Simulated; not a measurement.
**NiS (Millerite): the effect of fixed moment**

The system is NiS (Millerite).

```
CELL_PARAMETERS angstrom
4.80950 2.77677 1.04997
-4.80950 2.77677 1.04997
0.00000 -5.55353 1.04997
ATOMIC_POSITIONS crystal
Ni 0.26362 0.00019 0.00019
Ni 0.00019 0.00019 0.26362
Ni 0.00019 0.26362 0.00019
S 0.39160 0.72880 0.72880
S 0.72880 0.72880 0.39160
S 0.72880 0.39160 0.72880
```

Alike in all runs:

```yaml
Program: an electronic-structure code
Task: single point
Functional: PBE
Potentials_or_basis: built-in PAW
Cutoff: "420 eV (not typed: the program's choice for these potentials)"
k_mesh: 8 × 8 × 8
Occupations: fermi-dirac, width 0.05 eV
```

| fixed moment | spin | starting moments | energy over the lowest run (meV/atom) | pressure (GPa) | largest force (eV/Å) |
| --- | --- | --- | --- | --- | --- |
| 0 | collinear spin, program default start | - | 0.0 | -1.3 | 0.09 |
| 0.8 | collinear spin, ferromagnetic start | [0.2666666667, 0.2666666667, 0.2666666667, 0.0, 0.0, 0.0] μB | 9.1 | -0.9 | 0.08 |
| 1.5 | collinear spin, ferromagnetic start | [0.5, 0.5, 0.5, 0.0, 0.0, 0.0] μB | ? | ? | ? |
| 2.2 | collinear spin, ferromagnetic start | [0.7333333333, 0.7333333333, 0.7333333333, 0.0, 0.0, 0.0] μB | 70.1 | 1.2 | 0.11 |
| 3 | collinear spin, ferromagnetic start | [1.0, 1.0, 1.0, 0.0, 0.0, 0.0] μB | 125.8 | 3.0 | 0.15 |
| 3.8 | collinear spin, ferromagnetic start | [1.2666666667, 1.2666666667, 1.2666666667, 0.0, 0.0, 0.0] μB | 189.6 | 5.1 | 0.27 |
| 4.5 | collinear spin, ferromagnetic start | [1.5, 1.5, 1.5, 0.0, 0.0, 0.0] μB | 253.9 | 7.0 | 0.35 |
| 6 | collinear spin, ferromagnetic start | [2.0, 2.0, 2.0, 0.0, 0.0, 0.0] μB | 440.6 | 12.0 | 0.53 |

**Question.** What does the run with fixed moment 1.5 give?

**Answer.** Energy over the lowest run 33.0 meV/atom; pressure -0.1 GPa; largest force 0.07 eV/Å.

Worked out: A parabola through the other rows of the energy over the lowest run, of slope 41.5 meV/atom per unit of fixed moment there, gives 36.2 meV/atom, against the run's 33.0. A parabola through the other rows of the pressure, of slope 1.48 GPa per unit of fixed moment there, gives 0.2 GPa, against the run's -0.1. A parabola through the other rows of the largest force, of slope 0.0313 eV/Å per unit of fixed moment there, gives 0.09 eV/Å, against the run's 0.07.

Caveats: the total moment is fixed, so each spin has its own Fermi level; the thresholds are loose for stress.

Time and hardware: 8 timed runs behind this (PBE single point; inputs of 6 atoms) took 28 to 50 s of wall time each (median 36 s), on 2 threads of Arm Neoverse V1. Launch command: `dft run input.yaml --threads 2 --pin off --max-ram 5632MiB --backend cpu --events-out ev --progress --plain --runs-dir out`. The hosts were shared, so the times are rough. The program was a development build.
